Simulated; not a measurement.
Crystal: CuO (Tenorite).

```
Cu O
1.0
     2.34465   -1.71340    0.00000
     2.34465    1.71340    0.00000
    -0.86055    0.00000    5.05944
Cu O
2 2
Direct
  0.49680 0.00320 0.50000
  0.00320 0.49680 0.00000
  0.40560 0.57140 0.75370
  0.57140 0.40560 0.25370
```

Base run:

```yaml
Program: an electronic-structure code
Functional: PBEsol
Potentials_or_basis: all-electron LAPW, scalar-relativistic
Cutoff: 426 eV
Density_cutoff: 1705 eV
Basis_error_allowed: 0.002 eV/atom
k_mesh: 10 × 10 × 5
Occupations: fermi-dirac, width 0.05 eV
Spin: no spin polarisation
```

Its results: pressure -2.7 GPa; largest force 0.757 eV/Å.

Q: After a change of settings the same cell gave: pressure -9.4 GPa; largest force 0.792 eV/Å. Which change was it?
A. basis error allowed from 0.002 eV/atom to 0.001 eV/atom
B. hubbard terms from none to Cu d U = 6 eV
C. potentials or basis from all-electron LAPW, scalar-relativistic to all-electron PAW datasets made for the crystal
D. functional from PBEsol to LDA

A: D.

LDA binds more tightly than PBEsol, so the same cell stands under less pressure.

Caveats: the run has no spin polarisation.

Not every run made on this cell is shown here.

Run times: 9 timed runs behind this (inputs of 4 atoms) took 16 s to 1.7 min of wall time each (median 74 s), on 2 threads of various AMD EPYC, Arm Neoverse and Intel Xeon processors. The hosts were shared, so the times are rough. The program was a development build.
